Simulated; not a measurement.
Yb:

```
CELL_PARAMETERS angstrom
3.87990 0.00000 0.00000
-1.93995 3.36009 0.00000
0.00000 0.00000 6.38590
ATOMIC_POSITIONS crystal
Yb 0.66667 0.33333 0.75000
Yb 0.33333 0.66667 0.25000
```

This isn't the form of Yb at room conditions, which is fcc.

Base run:

```yaml
Program: an electronic-structure code
Functional: LDA
Potentials_or_basis: all-electron LAPW, scalar-relativistic
Cutoff: 171 eV
Density_cutoff: 685 eV
Basis_error_allowed: 0.001 eV/atom
k_mesh: 8 × 8 × 4
Occupations: fermi-dirac, width 0.05 eV
Spin: collinear spin, ferromagnetic start
Starting_moments: "[1.0, 1.0] μB"
```

Its results: pressure -4.4 GPa; net moment 0.00 μB per cell.

Task: The run is repeated on the same cell with these changes: functional from LDA to r2SCAN. What comes out?

Result: Pressure -2.4 GPa; net moment 0.15 μB per cell; site moments Yb +0.05 μB.

Caveats: an open f shell can end in a state above the lowest.

Not every run made on this cell is shown here.

Wall-clock times with 2 atoms in the input: LDA band structure, 37 s; r2SCAN band structure, 5.6 min. They ran on 2 threads of Arm Neoverse V1. Each time covers all that its run computed. The hosts were shared, and the program was a development build.
